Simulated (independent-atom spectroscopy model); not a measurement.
**X-ray fluorescence of Mg₂H₆Ru**

Material: Mg₂H₆Ru, density 3.607 g/cm³ (from a DFT-relaxed cell). Simulated primary fluorescence of a thick homogeneous sample (Sherman equation, xraylib cascade cross sections); no secondary enhancement or detector response. Only a fixed set of main lines is modelled (Kα, Kβ; from Sc Lℓ, Lη, Lα, Lβ1-4,6,15, Lγ1-3; from Gd Mα and Mβ, which are rough), and Siegbahn partners within 80 eV are merged at their weighted mean. Lines under 1 keV or 0.3 % are left out.

Conditions: 17.479 keV photons, incidence 45°, take-off 45° from the surface.

| energy (keV) | assignment | relative intensity | depth (μm) |
| --- | --- | --- | --- |
| 1.254 | Mg Kα1,2 | 3.5 | 0.83 |
| 2.253 | Ru Lℓ | 2.7 | 2.0 |
| 2.382 | Ru Lη | 0.88 | 2.3 |
| 2.558 | Ru Lα1,2 | 100.0 | 2.7 |
| 2.683 | Ru Lβ1 | 38.8 | 3.0 |
| 2.755 | Ru Lβ3,4 | 23.6 | 3.3 |
| 2.763 | Ru Lβ6 | 0.82 | 3.3 |
| 2.836 | Ru Lβ2,15 | 7.1 | 3.5 |
| 2.965 | Ru Lγ1 | 1.2 | 1.7 |
| 3.181 | Ru Lγ2,3 | 1.8 | 1.5 |

The depth is the 1/e sampling depth of each line in this geometry.

Q: How do the shares of the listed intensity compare with the atomic fractions?

A: Ru: 98.1 % of the intensity, 11.1 % of the atoms; Mg: 1.9 % of the intensity, 22.2 % of the atoms. Excitation, fluorescence yield and absorption in the matrix differ from line to line. No peak is listed for H (not excited, outside the range or under the cut).
